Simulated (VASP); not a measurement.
# AlP (P6_3mc) in VASP: a series of runs

Runs on AlP. Level: LDA. Tasks: single point.

Program: VASP 6.6.1. These are calculated values, not measurements. Logs are shortened: lines on timing, memory, paths and dates and some standing lists are left out, and cuts for length are marked.

**1. The cell of the first run**

The structure is hexagonal, space group P6_3mc (No. 186). The conventional cell has a = 3.748 Å, b = 3.748 Å, c = 6.151 Å, α = 90.00°, β = 90.00°, γ = 120.00°. Al (site symmetry 3m) is surrounded by 4 P at 2.30 to 2.31 Å. P (site symmetry 3m) has 4 Al at 2.30 to 2.31 Å as nearest neighbours.

Measurements of this composition are mostly on another form, of space group No. 216.

**2. Single point, LDA (strain -0.030 along x and y, -0.030 along z, atoms carried along)**

INCAR reads:

```
  ALGO = Normal
  EDIFF = 1E-6
  ENCUT = 520
  ISIF = 2
  ISMEAR = 0
  LASPH = T
  LCHARG = T
  LELF = T
  LREAL = F
  LVHAR = T
  LWAVE = F
  NBANDS = 16
  NELM = 80
  PREC = Accurate
  SIGMA = 0.05
```

KPOINTS reads:

```
k-points
0
Gamma
  9 9 4
```

POSCAR reads:

```
AlP
1.0
    3.7475783052      0.0000000000      0.0000000000
   -1.8737891526      3.2454980150      0.0000000000
    0.0000000000      0.0000000000      6.1511998555
Al P
2 2
Direct
    0.3333333333      0.6666666667      0.0000690000
    0.6666666667      0.3333333333      0.5000690000
    0.3333333333      0.6666666667      0.3749310000
    0.6666666667      0.3333333333      0.8749310000
```

Potentials or basis: VASP PAW LDA potentials, release 64 (Al, P).

The run is started by

```bash
> cat potpaw_LDA.64/Al/POTCAR potpaw_LDA.64/P/POTCAR > POTCAR
> mpirun -np 1 vasp_std > vasp.out
```

OUTCAR:

```text
EDIFF = 1E-6
   ENCUT = 520
   ISIF = 2
   ISMEAR = 0
   LASPH = T
   LREAL = F
   NELM = 80
   PREC = Accurate

 ion  position               nearest neighbor table
   1  0.333  0.667  0.000-   4 2.30   4 2.30   4 2.30   3 2.31
   2  0.667  0.333  0.500-   3 2.30   3 2.30   3 2.30   4 2.31
   3  0.333  0.667  0.375-   2 2.30   2 2.30   2 2.30   1 2.31
   4  0.667  0.333  0.875-   1 2.30   1 2.30   1 2.30   2 2.31

  LATTYP: Found a hexagonal cell.
 ALAT       =     3.7475783052
 C/A-ratio  =     1.6413799405

  Lattice vectors:

 A1 = (   3.7475783052,   0.0000000000,   0.0000000000)
 A2 = (  -1.8737891526,   3.2454980150,   0.0000000000)
 A3 = (   0.0000000000,   0.0000000000,   6.1511998555)

Analysis of symmetry for initial positions (statically):
=====================================================================
 Subroutine PRICEL returns:
 Original cell was already a primitive cell.

 Routine SETGRP: Setting up the symmetry group for a
 hexagonal supercell.

 Subroutine GETGRP returns: Found 12 space group operations
 (whereof  6 operations were pure point group operations)
 out of a pool of 24 trial point group operations.

The static configuration has the point symmetry C_3v.
 The point group associated with its full space group is C_6v.

Analysis of symmetry for dynamics (positions and initial velocities):
=====================================================================
 Subroutine PRICEL returns:
 Original cell was already a primitive cell.

 Routine SETGRP: Setting up the symmetry group for a
 hexagonal supercell.

 Subroutine GETGRP returns: Found 12 space group operations
 (whereof  6 operations were pure point group operations)
 out of a pool of 24 trial point group operations.

The dynamic configuration has the point symmetry C_3v.
 The point group associated with its full space group is C_6v.

 Subroutine INISYM returns: Found 12 space group operations
 (whereof  6 operations are pure point group operations),
 and found     1 'primitive' translations

----------------------------------------------------------------------------------------

                                     Primitive cell

  volume of cell :      74.8156

  direct lattice vectors                    reciprocal lattice vectors
     3.747578305  0.000000000  0.000000000     0.266838987  0.154059561  0.000000000
    -1.873789153  3.245498015  0.000000000     0.000000000  0.308119122  0.000000000
     0.000000000  0.000000000  6.151199855     0.000000000  0.000000000  0.162569909

  length of vectors
     3.747578305  3.747578305  6.151199855     0.308119122  0.308119122  0.162569909

  position of ions in fractional coordinates (direct lattice)
     0.333333333  0.666666667  0.000069000
     0.666666667  0.333333333  0.500069000
     0.333333333  0.666666667  0.374931000
     0.666666667  0.333333333  0.874931000

  ion indices of the primitive-cell ions
   primitive index   ion index
                 1           1
                 2           2
                 3           3
                 4           4

----------------------------------------------------------------------------------------

 KPOINTS: k-points

Automatic generation of k-mesh.
 Grid dimensions read from file:
 generate k-points for:    9    9    4

 Generating k-lattice:

  Cartesian coordinates                     Fractional coordinates (reciprocal lattice)
     0.029648776  0.017117729  0.000000000     0.111111111  0.000000000  0.000000000
     0.000000000  0.034235458  0.000000000     0.000000000  0.111111111  0.000000000
     0.000000000  0.000000000  0.040642477     0.000000000  0.000000000  0.250000000

  Length of vectors
     0.034235458  0.034235458  0.040642477

  Shift w.r.t. Gamma in fractional coordinates (k-lattice)
     0.000000000  0.000000000  0.000000000

 Subroutine IBZKPT returns following result:
 ===========================================

 Found     36 irreducible k-points:

 Following reciprocal coordinates:
            Coordinates               Weight
  0.000000  0.000000  0.000000      1.000000
  0.111111  0.000000  0.000000      6.000000
  0.222222  0.000000  0.000000      6.000000
  0.333333 -0.000000  0.000000      6.000000
  0.444444  0.000000  0.000000      6.000000
  0.111111  0.111111  0.000000      6.000000
[... 16 lines left out ...]
  0.333333  0.222222  0.250000     24.000000
  0.333333  0.333333  0.250000      4.000000
 [... further k-points ...]
   k-points           NKPTS =     36   k-points in BZ     NKDIM =     36   number of bands    NBANDS=     16
   number of dos      NEDOS =    301   number of ions     NIONS =      4
   total plane-waves  NPLWV =  37632
   dimension x,y,z NGX =    28 NGY =   28 NGZ =   48
   dimension x,y,z NGXF=    56 NGYF=   56 NGZF=   96
   ions per type =               2   2
   NGX,Y,Z   is equivalent  to a cutoff of  12.42, 12.42, 12.97 a.u.
   NGXF,Y,Z  is equivalent  to a cutoff of  24.84, 24.84, 25.95 a.u.
 SYSTEM =  unknown system
   PREC   = accura    normal or accurate (medium, high low for compatibility)
   ISTART =      0    job   : 0-new  1-cont  2-samecut
   ICHARG =      2    charge: 1-file 2-atom 10-const
   ISPIN  =      1    spin polarized calculation?
   LNONCOLLINEAR =      F non collinear calculations
   LSORBIT =      F    spin-orbit coupling
   LASPH  =      T    aspherical Exc in radial PAW
   ENCUT  =  520.0 eV  38.22 Ry    6.18 a.u.   6.97  6.97 11.44*2*pi/ulx,y,z
   NELM   =     80;   NELMIN=  2; NELMDL= -5     # of ELM steps
   EDIFF  = 0.1E-05   stopping-criterion for ELM
   LREAL  =      F    real-space projection
   EDIFFG = 0.1E-04   stopping-criterion for IOM
   NSW    =      0    number of steps for IOM
   IBRION =     -1    ionic relax: 0-MD 1-quasi-New 2-CG
   NFREE  =      0    steps in history (QN), initial steepest desc. (CG)
   ISIF   =      2    stress and relaxation
   ISYM   =      2    0-nonsym 1-usesym 2-fastsym
   POTIM  = 0.5000    time-step for ionic-motion
   TEBEG  =    0.0;   TEEND  =   0.0 temperature during run
   PSTRESS=    0.0 pullay stress
   NELECT =      16.0000    total number of electrons
   NUPDOWN=      -1.0000    fix difference up-down
   EMIN   =  10.00;   EMAX   =-10.00  energy-range for DOS
   EFERMI =   0.00;   METHOD = LEGACY
   ISMEAR =     0;   SIGMA  =   0.05  broadening in eV -4-tet -1-fermi 0-gaus
   EFERMI_NEDOS =   21; number of points for ismear=-14 and -15
   IALGO  =     38    algorithm
   IMIX   =      4    mixing-type and parameters
     AMIX     =   0.40;   BMIX     =  1.00
     AMIX_MAG =   1.60;   BMIX_MAG =  1.00
  volume/ion in A,a.u.               =      18.70       126.22
  Fermi-wavevector in a.u.,A,eV,Ry     =   0.979003  1.850048 13.040472  0.958448
  Thomas-Fermi vector in A             =   2.109823
   LORBIT       =      0    0 simple, 1 ext, 2 COOP (PROOUT), +10 PAW based schemes
   GGA     = CA    functional components
   LHFCALC =     F    Hartree Fock is set to
   AEXX    =    0.0000 exact exchange contribution
   IVDW    =     0    specifies the selected vdW correction
   LEPSILON=     F    determine dielectric tensor
   LRPA    =     F    only Hartree local field effects (RPA)
 non-spin polarized calculation
 Gauss-broadening in eV      SIGMA  =   0.05
  energy-cutoff  :      520.00
  volume of cell :       74.82
 maximum number of plane-waves:      2034
 NGX is ok and might be reduce to    28
   NGX = 13   NGY = 13   NGZ = 23

 number of electron      16.0000000 magnetization

 Free energy of the ion-electron system (eV)
  ---------------------------------------------------
  ext. energy  EPLUGINS =         0.00000000
  ---------------------------------------------------
  free energy    TOTEN  =       -22.69521123 eV

  energy without entropy =      -22.69521123  energy(sigma->0) =      -22.69521123

 E-fermi :   5.6157     XC(G=0):  -9.7652

 val. band max:        5.3705484662   @ k =   0.0000   0.0000   0.0000
 cond. band min:       7.1192180652   @ k =   0.4444   0.0000   0.0000
 fundamental gap:      1.7486695990
 Fermi energy:         5.6157443976

 k-point     1 :       0.0000    0.0000    0.0000
  band No.  band energies     occupation
      1      -6.7673      2.00000
      2      -4.8505      2.00000
      3      -0.7339      2.00000
      4       4.3570      2.00000
      5       4.3570      2.00000
      6       5.2420      2.00000
[... 8 lines left out ...]
     15      11.2464      0.00000
     16      12.5117      0.00000

 k-point     2 :       0.1111    0.0000    0.0000
  band No.  band energies     occupation
      1      -6.6332      2.00000
      2      -4.7469      2.00000
      3      -0.6114      2.00000
      4       3.4588      2.00000
      5       4.1119      2.00000
      6       4.6040      2.00000
[... 8 lines left out ...]
     15      11.6809      0.00000
     16      11.7248      0.00000

 k-point     3 :       0.2222    0.0000    0.0000
  band No.  band energies     occupation
      1      -6.2443      2.00000
      2      -4.4703      2.00000
      3      -0.2818      2.00000
      4       1.9726      2.00000
      5       3.1695      2.00000
      6       3.6359      2.00000
[... 8 lines left out ...]
     15      12.3216      0.00000
     16      12.7026      0.00000

 k-point     4 :       0.3333   -0.0000    0.0000
  band No.  band energies     occupation
      1      -5.6544      2.00000
      2      -4.1583      2.00000
      3      -0.0648      2.00000
      4       1.0382      2.00000
      5       1.7834      2.00000
      6       3.2237      2.00000
[... 8 lines left out ...]
     15      13.1548      0.00000
     16      13.7657      0.00000

 k-point     5 :       0.4444    0.0000    0.0000
  band No.  band energies     occupation
      1      -5.0450      2.00000
      2      -4.0826      2.00000
      3      -0.3535      2.00000
      4       0.7388      2.00000
      5       1.3824      2.00000
      6       2.9975      2.00000
[... 8 lines left out ...]
     15      13.2620      0.00000
     16      14.7607      0.00000

 k-point     6 :       0.1111    0.1111    0.0000
  band No.  band energies     occupation
      1      -6.3714      2.00000
      2      -4.5558      2.00000
      3      -0.3824      2.00000
      4       2.4857      2.00000
      5       3.2764      2.00000
      6       3.9467      2.00000
[... 8 lines left out ...]
     15      11.3618      0.00000
     16      11.9825      0.00000
[... 267 lines left out ...]
 k-point    21 :       0.4444    0.1111    0.2500
  band No.  band energies     occupation
      1      -4.7222      2.00000
      2      -4.1908      2.00000
      3      -0.5170      2.00000
      4       0.1224      2.00000
      5       2.1232      2.00000
      6       2.8007      2.00000
[... 8 lines left out ...]
     15      14.0379      0.00000
     16      15.2267      0.00000

 k-point    22 :       0.2222    0.2222    0.2500
  band No.  band energies     occupation
      1      -5.1729      2.00000
      2      -4.2760      2.00000
      3      -0.0079      2.00000
      4       0.9113      2.00000
      5       2.1079      2.00000
      6       2.1785      2.00000
[... 8 lines left out ...]
     15      12.1073      0.00000
     16      13.6238      0.00000

 k-point    23 :       0.3333    0.2222    0.2500
  band No.  band energies     occupation
      1      -4.6378      2.00000
      2      -4.1481      2.00000
      3      -0.2306      2.00000
      4       0.2944      2.00000
      5       1.4701      2.00000
      6       2.6181      2.00000
[... 8 lines left out ...]
     15      13.5231      0.00000
     16      13.9392      0.00000

 k-point    24 :       0.3333    0.3333    0.2500
  band No.  band energies     occupation
      1      -4.2723      2.00000
      2      -4.2723      2.00000
      3       0.0636      2.00000
      4       0.0636      2.00000
      5       0.9583      2.00000
      6       2.2138      2.00000
[... 8 lines left out ...]
     15      13.3427      0.00000
     16      13.5771      0.00000

 [... further k-points ...]

------------------------ aborting loop because EDIFF is reached ----------------------------------------

  FORCE on cell =-STRESS in cart. coord.  units (eV):
  Direction    XX          YY          ZZ          XY          YZ          ZX
  --------------------------------------------------------------------------------------
  -------------------------------------------------------------------------------------
  Total        3.3955822      3.3955822      3.4542453      0.0000000     -0.0000000      0.0000000
  in kB       72.7164943     72.7164944     73.9727650      0.0000000     -0.0000000      0.0000000
  external PRESSURE =      73.1352512 kB  Pullay stress =       0.0000000 kB

 VOLUME and BASIS-vectors are now :
 -----------------------------------------------------------------------------
  energy-cutoff  :      520.00
  volume of cell :       74.82
      direct lattice vectors                 reciprocal lattice vectors
     3.747578305  0.000000000  0.000000000     0.266838987  0.154059561  0.000000000
    -1.873789153  3.245498015  0.000000000     0.000000000  0.308119122  0.000000000
     0.000000000  0.000000000  6.151199855     0.000000000  0.000000000  0.162569909

 POSITION                                       TOTAL-FORCE (eV/Angst)
 -----------------------------------------------------------------------------------
     -0.00000      2.16367      0.00042         0.000000      0.000000      0.015313
      1.87379      1.08183      3.07602         0.000000     -0.000000      0.015313
     -0.00000      2.16367      2.30628        -0.000000     -0.000000     -0.015313
      1.87379      1.08183      5.38188        -0.000000      0.000000     -0.015313
 -----------------------------------------------------------------------------------
    total drift:                               -0.000000     -0.000000     -0.000243

  FREE ENERGIE OF THE ION-ELECTRON SYSTEM (eV)
  ---------------------------------------------------
  free  energy   TOTEN  =       -22.6952112293 eV

  energy  without entropy=      -22.6952112293  energy(sigma->0) =      -22.69521123
```

It took 44 s on 1 thread of AMD EPYC 7R43 (Zen 3), shared host; peak memory 0.13 GiB.

What came out:

```
Free energy            : -22.6952 eV
Pressure               : 7.3 GPa
Largest force          : 0.015 eV/Å
Band gap on the k mesh : 1.75 eV, indirect (least direct gap 2.56 eV)
```

Forces on the atoms (eV/Å):
```
Al   0.000  0.000  0.015
Al   0.000  0.000  0.015
P    0.000  0.000 -0.015
P    0.000  0.000 -0.015
```

Stress tensor (GPa, compression positive):
```
7.27 0.00 0.00
0.00 7.27 0.00
0.00 0.00 7.40
```

Caveat: an odd mesh through Γ misses points on the zone boundary, where band edges often lie.

**3. Single point, LDA (strain -0.030 along x and y, +0.015 along z, atoms carried along)**

INCAR reads:

```
SYSTEM = AlP
ALGO = Normal ; EDIFF = 1E-6
ENCUT = 520 ; GGA = CA
ISIF = 2 ; ISMEAR = 0
LASPH = .True. ; LCHARG = .False.
LREAL = .False. ; LWAVE = .False.
NBANDS = 16 ; NELM = 80
PREC = Accurate ; SIGMA = 0.05
```

KPOINTS reads:

```
k-points
0
Gamma
  9 9 4
  0 0 0
```

POSCAR: that of step 2 with these lines changed.

```diff
@@ -4,3 +4,3 @@
    -1.8737891526      3.2454980150      0.0000000000
-    0.0000000000      0.0000000000      6.1511998555
+    0.0000000000      0.0000000000      6.4365647972
 Al P
```

Potentials or basis: VASP PAW LDA potentials, release 64 (Al, P).

The run is started by

```bash
> cat potpaw_LDA.64/Al/POTCAR potpaw_LDA.64/P/POTCAR > POTCAR
> mpirun -np 1 vasp_std > vasp.out
```

Wall time 48 s (1 thread of AMD EPYC 7R43 (Zen 3), shared host); peak memory 0.14 GiB.

The run converged. Its results:

```yaml
Free_energy: -22.7346 eV
Pressure: 2.6 GPa
Largest_force: 0.446 eV/Å
Band_gap_on_the_k_mesh: 1.88 eV, indirect (least direct gap 2.80 eV)
```

Forces on the atoms (eV/Å):
```
Al   0.000  0.000  0.446
Al   0.000  0.000  0.446
P    0.000  0.000 -0.446
P    0.000  0.000 -0.446
```

Stress tensor (GPa, compression positive):
```
 5.47  0.00  0.00
 0.00  5.47  0.00
 0.00  0.00 -3.10
```

Levels at points of the mesh, in eV from the valence-band top:
| k point | band 5 | band 6 | band 7 | band 8 | band 9 | band 10 | band 11 | band 12 |
| --- | --- | --- | --- | --- | --- | --- | --- | --- |
| (0.00, 0.00, 0.00) | -0.82 | -0.32 | 0.00 | 0.00 | 2.80 | 2.99 | 4.35 | 4.35 |
| (0.00, 0.00, 0.50) | -0.45 | -0.45 | -0.45 | -0.45 | 3.51 | 3.51 | 4.83 | 4.83 |

Caveat: an odd mesh through Γ misses points on the zone boundary, where band edges often lie.
